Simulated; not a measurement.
# Ga2O3 (C2/m): Bi in place of Ga

Aim: put Bi in place of Ga into a supercell of Ga2O3 (C2/m) with 40 atoms, relax the atoms and find what it costs and how the neighbours respond.

Program: an electronic-structure code. Level of theory: DFT PBEsol, scalar-relativistic, plane waves, PAW. These are calculated values, not measurements.

3 further runs of the same task are left out: 3 set aside as unsound or not needed.

## Step 1: Starting point

The cell holds 40 atoms (BiGa15O24): a = 7.541 Å, b = 7.654 Å, c = 8.421 Å, α = 72.48°, β = 75.38°, γ = 67.31°.

The coordinates of this cell stand in the input of its own run.

The host was relaxed before at PBEsol: a = 12.277 Å, b = 3.047 Å, c = 5.811 Å, α = 90.00°, β = 103.71°, γ = 90.00° (conventional cell), 10.560 Å³/atom.

Places, in fractions of the supercell: Bi in place of Ga at (0.651, 0.666, 0.663). The start keeps the symmetry of the ideal site.

Earlier runs gave the host's free energy in this supercell, -73367.323 eV, its gap, 2.22 eV.

## Step 2: Charge 0, atoms relaxed

input.yaml reads:

```yaml
crystal:
  lattice:
    - [-4.758272212, -1.5236597458, -5.647789082]
    - [-6.1387136056, 4.5709792375, -0.0036362686]
    - [1.3804413936, 6.0946389833, -5.6441528134]
  atoms:
    - { symbol: Bi, position: [0.6513369376, 0.6661267869, 0.6632391443] }
    - { symbol: Ga, position: [0.9013369376, 0.4161267869, 0.4132391443] }
    - { symbol: Ga, position: [0.1513369376, 0.1661267869, 0.1632391443] }
    - { symbol: Ga, position: [0.4013369376, 0.9161267869, 0.9132391443] }
    - { symbol: Ga, position: [0.5986630624, 0.0838732131, 0.0867608557] }
    - { symbol: Ga, position: [0.8486630624, 0.8338732131, 0.8367608557] }
    - { symbol: Ga, position: [0.0986630624, 0.5838732131, 0.5867608557] }
    - { symbol: Ga, position: [0.3486630624, 0.3338732131, 0.3367608557] }
    - { symbol: Ga, position: [0.4655860505, 0.7154504276, 0.3298086919] }
    - { symbol: Ga, position: [0.7155860505, 0.4654504276, 0.0798086919] }
    - { symbol: Ga, position: [0.9655860505, 0.2154504276, 0.8298086919] }
    - { symbol: Ga, position: [0.2155860505, 0.9654504276, 0.5798086919] }
    - { symbol: Ga, position: [0.7844139495, 0.0345495724, 0.4201913081] }
    - { symbol: Ga, position: [0.0344139495, 0.7845495724, 0.1701913081] }
    - { symbol: Ga, position: [0.2844139495, 0.5345495724, 0.9201913081] }
    - { symbol: Ga, position: [0.5344139495, 0.2845495724, 0.6701913081] }
    - { symbol: O, position: [0.5001417276, 0.4923260322, 0.7557909077] }
    - { symbol: O, position: [0.7501417276, 0.2423260322, 0.5057909077] }
    - { symbol: O, position: [0.0001417276, 0.9923260322, 0.2557909077] }
    - { symbol: O, position: [0.2501417276, 0.7423260322, 0.0057909077] }
    - { symbol: O, position: [0.7498582724, 0.2576739678, 0.9942090923] }
    - { symbol: O, position: [0.9998582724, 0.0076739678, 0.7442090923] }
    - { symbol: O, position: [0.2498582724, 0.7576739678, 0.4942090923] }
    - { symbol: O, position: [0.4998582724, 0.5076739678, 0.2442090923] }
    - { symbol: O, position: [0.4113006766, 0.9351414593, 0.1514690746] }
    - { symbol: O, position: [0.6613006766, 0.6851414593, 0.9014690746] }
    - { symbol: O, position: [0.9113006766, 0.4351414593, 0.6514690746] }
    - { symbol: O, position: [0.1613006766, 0.1851414593, 0.4014690746] }
    - { symbol: O, position: [0.8386993234, 0.8148585407, 0.5985309254] }
    - { symbol: O, position: [0.0886993234, 0.5648585407, 0.3485309254] }
    - { symbol: O, position: [0.3386993234, 0.3148585407, 0.0985309254] }
    - { symbol: O, position: [0.5886993234, 0.0648585407, 0.8485309254] }
    - { symbol: O, position: [0.0712500617, 0.5982023859, 0.819160726] }
    - { symbol: O, position: [0.3212500617, 0.3482023859, 0.569160726] }
    - { symbol: O, position: [0.5712500617, 0.0982023859, 0.319160726] }
    - { symbol: O, position: [0.8212500617, 0.8482023859, 0.069160726] }
    - { symbol: O, position: [0.1787499383, 0.1517976141, 0.930839274] }
    - { symbol: O, position: [0.4287499383, 0.9017976141, 0.680839274] }
    - { symbol: O, position: [0.6787499383, 0.6517976141, 0.430839274] }
    - { symbol: O, position: [0.9287499383, 0.4017976141, 0.180839274] }
  host:
    lattice:
      - [6.1387136056, -1.5236597458, 0.0036362686]
      - [6.1387136056, 1.5236597458, 0.0036362686]
      - [-1.3804413936, 0.0, 5.6441528134]
    atoms:
      - { symbol: Ga, position: [0.3412681378, 0.3412681378, 0.6854239181] }
      - { symbol: Ga, position: [0.6587318622, 0.6587318622, 0.3145760819] }
      - { symbol: Ga, position: [0.9094817609, 0.9094817609, 0.2046052577] }
      - { symbol: Ga, position: [0.0905182391, 0.0905182391, 0.7953947423] }
      - { symbol: O, position: [0.5037661201, 0.5037661201, 0.7440673647] }
      - { symbol: O, position: [0.4962338799, 0.4962338799, 0.2559326353] }
      - { symbol: O, position: [0.826778932, 0.826778932, 0.4372302488] }
      - { symbol: O, position: [0.173221068, 0.173221068, 0.5627697512] }
      - { symbol: O, position: [0.1652737762, 0.1652737762, 0.1095892123] }
      - { symbol: O, position: [0.8347262238, 0.8347262238, 0.8904107877] }
basis:
  ecutwfc: 420
  xc_grid: 2
kpoints:
  mp_grid: { grid: [2, 2, 2], shift: [0.5, 0.5, 0.5] }
hamiltonian:
  xc: pbesol
scf:
  occupations: { method: gaussian, width: 0.02 }
output:
  forces: true
  stress: false
  eigenvalues: true
  charged_corrections: { defect_position: [0.65133694, 0.66612679, 0.66323914] }
  write_density: true
  write_potential: true
  elf: true
  volumetric_format: npy
relax:
  adjacent_minimum: "off"
  f_tol: 0.03
  max_steps: 40
```

Launch:

```bash
$ dft run input.yaml --threads 8 --pin off --max-ram 16384MiB --backend cpu --events-out ev --progress --plain --runs-dir out
```

Log, cut to the lines that bear on the results:

```text
Warning: RAYON_NUM_THREADS=8 ignored (pool sized by the plan → 8); use --threads N
[...]
Pseudopotentials: kind: paw
Pseudopotential: Bi, paw, valence charge 15, recommended cutoff 420 eV (normal), Bi.paw
Pseudopotential: Ga, paw, valence charge 13, recommended cutoff 420 eV (normal), Ga.paw
Pseudopotential: O, paw, valence charge 6, recommended cutoff 420 eV (normal), O.paw
Functional definition: PBEsol
[...]
Crystal: 40 atoms, lattice volume = 422.393 Å³
Basis set: ecut = 420 eV, 8239 PW (Γ), exchange–correlation on 108×108×120 points (8 copies of the dense FFT grid, shifted against one another)
Bands: 217, of which v1, the nominal top of the filled ones, is band 177 counted from 1 (176 counted from 0)
Symmetry: 1 space group operations
Space group: P1 (ITA 1), of the structure as read, at distance tolerance 7.5e-5 Å
k-points: 4 of 8 (time reversal used)
[...]
SCF iter   1: F=—  HF=-81858.806124 eV  |F-HF|=—  |Δ(HF+E_count)|=         —  Δρ=1.76e-2  dr2=1.18e0  ethr=1.77e-3  ⟨swp⟩=6.0  Hψ=3249  notcnv=0  defer=12
[...]
relax step   1: F+E_penalty+E_count = -81858.48094610 eV  Δ(F+E_penalty+E_count) = +0.000e0 eV  max|allowed force component| = 5.295e0 eV/Å  Δτ_max = 0.0000 Å  (7 SCF iters, dr2 threshold 2.25e-5 eV, accepted)
[...]
relax step   6: F+E_penalty+E_count = -81862.84317130 eV  Δ(F+E_penalty+E_count) = -1.169e-2 eV  max|allowed force component| = 4.651e-2 eV/Å  Δτ_max = 0.0433 Å  (7 SCF iters, accepted)
[...]
relax step   7: F+E_penalty+E_count = -81862.84389848 eV  Δ(F+E_penalty+E_count) = -7.272e-4 eV  max|allowed force component| = 5.797e-3 eV/Å  Δτ_max = 0.0083 Å  (6 SCF iters, accepted)
SCF converged after 6 iterations
Free energy (F): -81862.843898 eV
[...]
E sigma→0 (E₀):  -81862.843898 eV
Fermi energy:    10.779851 eV
[...]
--- Forces (eV/Å), atoms counted from 1 ---
  atom   1  Bi     0.00408125    -0.00053997    -0.00579990
  atom   2  Ga    -0.00113882     0.00164150    -0.00116305
  atom   3  Ga     0.00032835    -0.00030709    -0.00044963
  atom   4  Ga    -0.00148634     0.00157408    -0.00037531
  atom   5  Ga    -0.00168223    -0.00133426     0.00350422
  atom   6  Ga     0.00041155     0.00160685    -0.00041018
  atom   7  Ga     0.00398418    -0.00091610    -0.00011872
  atom   8  Ga    -0.00099376    -0.00022033     0.00141602
[...]
--- Band table (eV) ---
```

(Continued in part 2 of 2.)

Cost: 4 of the runs behind this (inputs of 10 to 40 atoms) took 5.8 to 74 s of wall time each, on 8 threads of Arm Neoverse V2. Of these: PBEsol single point (40 atoms), 5.8 s; PBEsol cell relaxation (10 atoms), 15 s; PBEsol relaxation (40 atoms), 74 s. This isn't a like-for-like benchmark. The machines were shared, and the program was a development build.
